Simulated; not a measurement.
# MnPt3 (Pm-3m): reference runs

Reference runs on MnPt3: the cell as given and a disturbed copy.

Everything below comes from runs of the program. Logs are shortened: lines on timing, memory, paths and dates and some standing lists are left out, and cuts for length are marked.

### 1 The structure

Symmetry: Pm-3m, No. 221, cubic system. The conventional cell has a = 3.900 Å, b = 3.900 Å, c = 3.900 Å, α = 90.00°, β = 90.00°, γ = 90.00°. Pt (site symmetry 4/mmm) has 8 Pt at 2.76 Å and 4 Mn at 2.76 Å as nearest neighbours. Mn (site symmetry m-3m) is surrounded by 12 Pt at 2.76 Å.

### 2 Single point, PBE, collinear spin, ferromagnetic start

File input.yaml:

```yaml
crystal:
  lattice:
    - [3.9, 0.0, 0.0]
    - [0.0, 3.9, 0.0]
    - [0.0, 0.0, 3.9]
  atoms:
    - { symbol: Pt, position: [0.5, 0.5, 0.0] }
    - { symbol: Pt, position: [0.5, 0.0, 0.5] }
    - { symbol: Pt, position: [0.0, 0.5, 0.5] }
    - { symbol: Mn, position: [0.0, 0.0, 0.0], spin: 4.0 }
kpoints:
  mp_grid: { grid: [7, 7, 7] }
scf:
  occupations: { method: fermi_dirac, width: 0.05 }
hamiltonian:
  xc: pbe
  pseudopotentials: { kind: all_electron, lapw: { basis_error: 0.001 } }
magnetization:
  spin_polarized: true
output:
  forces: true
  stress: true
  eigenvalues: true
  populations: true
```

Potentials or basis: all-electron LAPW, scalar-relativistic.

Launch:

```
$ dft run input.yaml --threads 4 --pin off --max-ram 12288MiB --backend cpu --events-out ev --progress --plain --runs-dir out
```

Standard output:

```text
Warning: RAYON_NUM_THREADS=4 ignored (pool sized by the plan → 4); use --threads N
Pt: projections on atomic orbitals take those of the free atom 1s2 2s2 2p6 3s2 3p6 3d10 4s2 4p6 4d10 4f14 5s2 5p6 5d9 6s1, of charge +0.00 (hamiltonian.pseudopotentials.projection_atoms)
Mn: projections on atomic orbitals take those of the free atom 1s2 2s2 2p6 3s2 3p6 3d5 4s2, of charge +0.00 (hamiltonian.pseudopotentials.projection_atoms)
LAPW: plane waves up to 8.478 Å⁻¹, error target 1.0e-3 eV per atom; small_component_spin mean_spin; Mn in spheres of 1.379 Å, 15 of its electrons in bands, Dirac shells []; Pt in spheres of 1.379 Å, 42 of its electrons in bands, Dirac shells [] (how accurate: hamiltonian.pseudopotentials.lapw.basis_error, Limitations)
Engine: dft, x86_64-unknown-linux-gnu
Pseudopotentials: kind: all_electron
Pseudopotential: Pt, LAPW, valence charge 42, lapw/all_electron/scalar/gaussian/Pt, Koelling and Harmon's equation, gaussian nucleus
Pseudopotential: Mn, LAPW, valence charge 15, lapw/all_electron/scalar/gaussian/Mn, Koelling and Harmon's equation, gaussian nucleus
Functional definition: PBE
  parameter kappa = 0.804
  parameter beta = 0.06672455060314922
  exchange = pbe_x(kappa = kappa, mu = beta*pi^2/3)
  correlation = pbe_c(beta = beta)
Crystal: 4 atoms, lattice volume = 59.319 Å³
Basis set: ecut = 273.83396162832867 eV, 619 PW (Γ), exchange–correlation at level 2
Bands: 87, of which v1, the nominal top of the filled ones, is band 71 counted from 1 (70 counted from 0)
Symmetry: 48 space group operations
Space group: Pm-3m (ITA 221), of the structure as read, at distance tolerance 3.9e-5 Å
Magnetic group: BNS 221.92 (UNI 1594), of the structure as read, at distance tolerance 3.9e-5 Å
k-points: 20 of 343
Non-local potential: Pt, projectors of the file, none
Non-local potential: Mn, projectors of the file, none
Initial density: superposition of atomic densities (chi_scale 0.1, normalization cell, long waves kept (reshape's long-wave potential 0.00 eV rms))
Starting moments: Σ|m| = 4 μB on 1 of 4 sites
Initial wavefunctions: plane waves of lowest kinetic energy (no species holds an atomic orbital)
Functional: x = pbe(κ = 0.804, μ = 0.2195149727645171), c = pbe(β = 0.06672455060314922)
iter 1 solved again at ethr=2.02e-3 eV; its pass at ethr=1.00e-1 eV (dr2=2.84e0 eV) is discarded
SCF iter   1: F=—  HF=-1534403.355298 eV  |F-HF|=—  |Δ(HF+E_count)|=         —  Δρ=3.08e-2 (↑2.06e-2 ↓3.08e-2)  dr2=2.84e0  dr2_m=1.57e-2  M=4.145 μB ∫|m|=4.245 μB  β_m=0.30  ethr=2.02e-3  ⟨swp⟩=2.0  Hψ=21525  notcnv=0
Mixer restart at iter 1: flushing history
preconditioner: auto → Kerker (q_TF=auto, 3.152 Å⁻¹)  [metal: Δε(μ)=0.035 eV  Ē_g=12.351 eV  σ=0.050 eV  W_gap=0.17  n_scr=26 (ndim 8)  ℏωp=29.3 eV  f_vac=0.000  D(μ)=2.35/eV (n_scr^D=18)]
spin=Collinear: Kerker preconditioning applied to the charge; magnetization (m = ρ↑ − ρ↓) channel mixes plain (no charge-response kernel on spin).
iter 2 solved again at ethr=7.61e-5 eV; its pass at ethr=2.02e-3 eV (dr2=1.07e-1 eV) is discarded
SCF iter   2: F=—  HF=-1534401.676836 eV  |F-HF|=—  |Δ(HF+E_count)|=    1.68e0  Δρ=8.74e-3 (↑5.60e-3 ↓8.74e-3)  dr2=1.07e-1  dr2_m=1.81e-3  M=4.089 μB ∫|m|=4.253 μB  β_m=0.30  ethr=7.61e-5  ⟨swp⟩=2.0  Hψ=17278  notcnv=0  defer=1
SCF iter   3: F=—  HF=-1534401.553720 eV  |F-HF|=—  |Δ(HF+E_count)|=         —  Δρ=7.01e-3 (↑4.93e-3 ↓7.01e-3)  dr2=1.21e-1  dr2_m=1.82e-3  M=4.132 μB ∫|m|=4.317 μB  β_m=0.39  ethr=7.61e-5  ⟨swp⟩=2.0  Hψ=10173  notcnv=0
the basis was enlarged: its passes take 3.0 MiB over the memory plan, 4 of 4 planned eigensolver slots
SCF iter   4: F=—  HF=-1534401.516151 eV  |F-HF|=—  |Δ(HF+E_count)|=   3.76e-2  Δρ=3.96e-3 (↑2.64e-3 ↓3.96e-3)  dr2=3.95e-2  dr2_m=6.82e-4  M=4.156 μB ∫|m|=4.368 μB  β_m=0.55  ethr=7.61e-5  ⟨swp⟩=2.0  Hψ=9614  notcnv=0
SCF iter   5: F=—  HF=-1534401.512391 eV  |F-HF|=—  |Δ(HF+E_count)|=   3.76e-3  Δρ=1.60e-3 (↑1.12e-3 ↓1.60e-3)  dr2=7.95e-3  dr2_m=1.30e-4  M=4.195 μB ∫|m|=4.434 μB  β_m=0.65  ethr=2.80e-5  ⟨swp⟩=2.0  Hψ=10081  notcnv=0
SCF iter   6: F=—  HF=-1534401.512651 eV  |F-HF|=—  |Δ(HF+E_count)|=   2.60e-4  Δρ=8.98e-4 (↑6.30e-4 ↓8.98e-4)  dr2=2.96e-3  dr2_m=3.89e-5  M=4.220 μB ∫|m|=4.466 μB  β_m=0.74  ethr=5.64e-6  ⟨swp⟩=2.0  Hψ=10073  notcnv=0
SCF iter   7: F=—  HF=-1534401.512235 eV  |F-HF|=—  |Δ(HF+E_count)|=   4.16e-4  Δρ=2.92e-4 (↑2.62e-4 ↓2.92e-4)  dr2=4.68e-4  dr2_m=1.03e-6  M=4.238 μB ∫|m|=4.487 μB  β_m=0.80  ethr=2.10e-6  ⟨swp⟩=2.0  Hψ=10072  notcnv=0
SCF iter   8: F=—  HF=-1534401.512168 eV  |F-HF|=—  |Δ(HF+E_count)|=   6.72e-5  Δρ=1.19e-4 (↑1.19e-4 ↓9.96e-5)  dr2=7.58e-5  dr2_m=4.82e-7  M=4.237 μB ∫|m|=4.484 μB  β_m=0.90  ethr=3.32e-7  ⟨swp⟩=2.0  Hψ=10072  notcnv=0
SCF iter   9: F=—  HF=-1534401.512160 eV  |F-HF|=—  |Δ(HF+E_count)|=   7.37e-6  Δρ=5.66e-5 (↑2.49e-5 ↓5.66e-5)  dr2=5.13e-6  dr2_m=3.13e-7  M=4.234 μB ∫|m|=4.482 μB  β_m=0.95  ethr=5.37e-8  ⟨swp⟩=2.0  Hψ=10072  notcnv=0
SCF iter  10: F=—  HF=-1534401.512156 eV  |F-HF|=—  |Δ(HF+E_count)|=   4.40e-6  Δρ=1.29e-5 (↑1.29e-5 ↓6.69e-6)  dr2=2.83e-7  dr2_m=2.65e-8  M=4.234 μB ∫|m|=4.481 μB  β_m=0.98  ethr=3.64e-9  ⟨swp⟩=2.0  Hψ=10072  notcnv=0
SCF iter  11: F=—  HF=-1534401.512156 eV  |F-HF|=—  |Δ(HF+E_count)|=   1.41e-7  Δρ=4.38e-6 (↑4.38e-6 ↓2.74e-6)  dr2=3.72e-8  dr2_m=2.75e-9  M=4.234 μB ∫|m|=4.481 μB  β_m=0.99  ethr=2.00e-10  ⟨swp⟩=2.0  Hψ=10072  notcnv=0
SCF iter  12: F=—  HF=-1534401.512156 eV  |F-HF|=—  |Δ(HF+E_count)|=   2.98e-8  Δρ=6.84e-7 (↑6.65e-7 ↓6.84e-7)  dr2=1.00e-9  dr2_m=5.63e-12  M=4.234 μB ∫|m|=4.481 μB  β_m=0.87  ethr=2.64e-11  ⟨swp⟩=2.0  Hψ=10072  notcnv=0
SCF iter  13: F=-1534401.512156 eV  HF=-1534401.512156 eV  |F-HF|=2.33e-9  |Δ(HF+E_count)|=  4.66e-10  Δρ=4.74e-7 (↑4.66e-7 ↓4.74e-7)  dr2=8.12e-10  dr2_m=6.79e-13  M=4.234 μB ∫|m|=4.481 μB  ethr=1.57e-11 (applied; sched 1.00e-12)  ⟨swp⟩=2.0  Hψ=10072  notcnv=0
SCF 1 converged in 13 iterations: F = -1534401.512156 eV  dr2 = 8.12e-10
SCF converged after 13 iterations
Magnetization: 4.2336 μB (72.6168 up, 68.3832 down)
Absolute magnetization: 4.4809 μB (∫|ρ↑−ρ↓|)
Spin contamination: 0.2161 ħ² per cell (⟨S²⟩ above its minimum at these occupations)
Per-site moments (μB) at R_I (Å): [(0.14592173873695913, 1.3788582027671694), (0.14592173873695913, 1.3788582027671694), (0.14592173873695913, 1.3788582027671694), (3.8312650964634773, 1.3788582027671694)]
Free energy (F): -1534401.512156 eV
Harris-Foulkes:  -1534401.512156 eV  (|F-HF|=2.33e-9)
Internal energy: -1534401.489091 eV  (E = F + TS)
E sigma→0 (E₀):  -1534401.500624 eV
Entropy (-TS):   -0.023064 eV (-5.766 meV/atom)
Fermi energy:    25.728310 eV
--- Per-component energies (eV) ---
  E_band       = -10393.517159
  E_kinetic    = 1738601.642545
  E_xc         = -30508.227166
  E_electrostatic = -3242494.904471  (all electrons and nuclei)
  E_smearing   = -0.023064  (= −TS)
  E_closure    = 0.000000  (closes the sum)
  E_atoms      = -1534372.389813  (free atoms, spherical and without spin; not in F)
  Σ components = -1534401.512156   (vs F -1534401.512156, Δ=0.00e0)
  Basis errors (estimates in eV, not in F): energy 1.9e-4 per atom: plane waves 1.4e-4 (1.0e-4 summed), levels above the bands 2.8e-157, relativity 6.8e-8, radial functions 4.7e-5, core shells 1.2e-7; eigenvalues (radial functions only) 2.1e-6; not estimated: angular momenta, meshes, grids; target (lapw.basis_error) 1.0e-3; muffin-tin radii Mn 1.379 Å, Pt 1.379 Å
--- Forces (eV/Å), atoms counted from 1 ---
  atom   1  Pt     0.00000000     0.00000000     0.00000000
  atom   2  Pt     0.00000000    -0.00000000     0.00000000
  atom   3  Pt     0.00000000     0.00000000     0.00000000
  atom   4  Mn    -0.00000000     0.00000000     0.00000000
  max |Σ_I F_I| component: 5.09e-30 eV/Å
--- Stress (GPa, compression-positive) ---
        4.734060      -0.000000       0.000000
       -0.000000       4.734060       0.000000
        0.000000       0.000000       4.734060
  P = ⅓ Tr σ = 4.7341 GPa (47.341 kbar)
--- Band table (eV; the first three rows and the last of 40) ---
  k-point 0 ↑: bands = ["-277.5460", "-277.5460", "-277.5460", "-277.5460", "-277.5460", "-277.5460", "-277.5103", "-277.5103", "-277.5103", "-277.5015", "-277.5015", "-277.5015", "-277.4865", "-277.4865", "-277.4865", "-72.7962", "-72.7602", "-72.7602", "-55.3094", "-41.2915", "-41.2915", "-41.2915", "-41.2861", "-41.2840", "-41.2840", "-41.2588", "-41.2588", "-41.2588", "-41.2581", "-41.2581", "-41.2581", "-41.2376", "-41.2376", "-41.2376", "-41.2341", "-41.2341", "-41.2341", "-41.2335", "-41.2335", "-41.2335", "-27.1977", "-27.1977", "-27.1977", "-26.9568", "-26.9568", "-26.9568", "-26.8585", "-26.8585", "-26.8585", "-24.0445", "-24.0445", "-24.0445", "15.9425", "18.7233", "19.3370", "19.3370", "19.5404", "19.5404", "19.5404", "22.3564", "22.3564", "22.3564", "24.0894", "24.0894", "25.3002", "25.3002", "25.5038", "25.5038", "25.5038", "25.8009", "26.2649", "26.2649", "26.2649", "27.4702", "27.4702", "27.4702", "34.0934", "34.0934", "35.8377", "36.7304", "36.7304", "36.7304", "37.8415", "37.8415", "37.8415", "41.1952", "44.9578"]
  k-point 1 ↑: bands = ["-277.5460", "-277.5460", "-277.5460", "-277.5460", "-277.5460", "-277.5460", "-277.5103", "-277.5103", "-277.5103", "-277.5015", "-277.5015", "-277.5015", "-277.4865", "-277.4865", "-277.4865", "-72.7946", "-72.7617", "-72.7602", "-55.3094", "-41.2915", "-41.2915", "-41.2915", "-41.2861", "-41.2841", "-41.2840", "-41.2588", "-41.2587", "-41.2587", "-41.2581", "-41.2581", "-41.2581", "-41.2376", "-41.2376", "-41.2376", "-41.2341", "-41.2341", "-41.2341", "-41.2335", "-41.2335", "-41.2335", "-27.1884", "-27.1884", "-27.1817", "-26.9596", "-26.9596", "-26.9575", "-26.8756", "-26.8650", "-26.8650", "-24.0459", "-24.0450", "-24.0450", "16.2065", "18.8917", "19.4148", "19.5451", "19.6368", "19.6965", "19.6965", "22.2067", "22.4633", "22.4633", "23.9364", "24.1444", "24.7382", "24.7382", "25.0543", "25.1935", "25.5010", "25.5795", "25.6172", "25.6172", "26.2656", "26.3242", "28.7597", "28.7597", "33.9411", "34.2702", "36.5586", "36.7625", "36.7625", "37.1602", "37.2912", "38.0305", "38.0305", "41.5099", "44.7752"]
  k-point 2 ↑: bands = ["-277.5460", "-277.5460", "-277.5460", "-277.5460", "-277.5460", "-277.5460", "-277.5103", "-277.5103", "-277.5103", "-277.5015", "-277.5015", "-277.5015", "-277.4865", "-277.4865", "-277.4865", "-72.7903", "-72.7660", "-72.7601", "-55.3094", "-41.2915", "-41.2915", "-41.2915", "-41.2858", "-41.2843", "-41.2840", "-41.2588", "-41.2586", "-41.2586", "-41.2582", "-41.2582", "-41.2581", "-41.2376", "-41.2376", "-41.2376", "-41.2341", "-41.2340", "-41.2340", "-41.2336", "-41.2336", "-41.2335", "-27.1647", "-27.1647", "-27.1367", "-26.9689", "-26.9689", "-26.9590", "-26.9229", "-26.8791", "-26.8791", "-24.0491", "-24.0462", "-24.0462", "16.9535", "19.2883", "19.5889", "19.9023", "20.1062", "20.1569", "20.1569", "21.8234", "22.7380", "22.7380", "23.4023", "23.4023", "23.5114", "24.2919", "24.3386", "24.4866", "24.6876", "24.8860", "24.8860", "25.2106", "25.4954", "26.2670", "30.6468", "30.6468", "33.5956", "33.7096", "35.9484", "35.9484", "36.5140", "37.5489", "39.3581", "39.3581", "39.3924", "42.3201", "44.0103"]
  k-point 19 ↓: bands = ["-277.5292", "-277.5292", "-277.5292", "-277.5292", "-277.5292", "-277.5292", "-277.4908", "-277.4908", "-277.4908", "-277.4866", "-277.4866", "-277.4866", "-277.4764", "-277.4764", "-277.4764", "-72.6633", "-72.6615", "-72.6615", "-51.2052", "-41.2629", "-41.2629", "-41.2594", "-41.2593", "-41.2593", "-41.2591", "-41.2384", "-41.2384", "-41.2384", "-41.2355", "-41.2355", "-41.2354", "-41.2209", "-41.2190", "-41.2190", "-41.2090", "-41.2090", "-41.2090", "-41.2082", "-41.2082", "-41.2081", "-27.1955", "-26.9896", "-26.9884", "-26.9884", "-26.7860", "-26.7860", "-26.7114", "-26.7114", "-26.7102", "-20.0273", "-20.0266", "-20.0266", "19.0257", "19.2336", "19.2336", "19.3479", "21.8968", "21.8968", "22.0955", "22.5915", "22.9717", "22.9717", "23.6078", "23.6078", "24.4564", "24.6091", "24.6091", "25.3193", "25.9774", "26.6121", "26.6121", "27.6160", "27.6160", "28.0967", "28.1922", "28.1922", "31.7493", "31.7493", "32.4110", "34.3546", "40.7389", "40.8416", "40.9088", "40.9088", "44.3784", "44.3833", "44.3833"]
--- Löwdin populations: 4 sites ---
  site symbol       q [e]    m [muB]
     0     Pt     77.9756     0.1405
     1     Pt     77.9756     0.1405
     2     Pt     77.9756     0.1405
     3     Mn     24.4436     3.8829
  spilling = 0.002431 (of n_electrons = 259.000000)
```

Wall time 27 s (4 threads of Intel Xeon at 2.60GHz (Ice Lake), shared host); peak memory 0.97 GiB.

Results:

```yaml
Free_energy: -1534401.5122 eV
Pressure: 4.7 GPa
Band_gap_on_the_k_mesh: none (metal or under the smearing width)
Net_moment: 4.23 μB per cell
Absolute_moment: 4.48 μB per cell
Site_moments: Pt +0.15; Mn +3.83 μB
```

Levels at points of the mesh, in eV from the Fermi level:
Spin up:
| k point | band 70 | band 71 | band 72 | band 73 | band 74 | band 75 |
| --- | --- | --- | --- | --- | --- | --- |
| (0.00, 0.00, 0.00) | 0.07 | 0.54 | 0.54 | 0.54 | 1.74 | 1.74 |
Spin down:
```tsv
k point	band 65	band 66	band 67	band 68	band 69	band 70	band 71	band 72
(0.00, 0.00, 0.00)	0.22	0.70	0.70	0.70	1.93	1.93	1.93	2.20
```

(Part 1 of 2 ends here.)
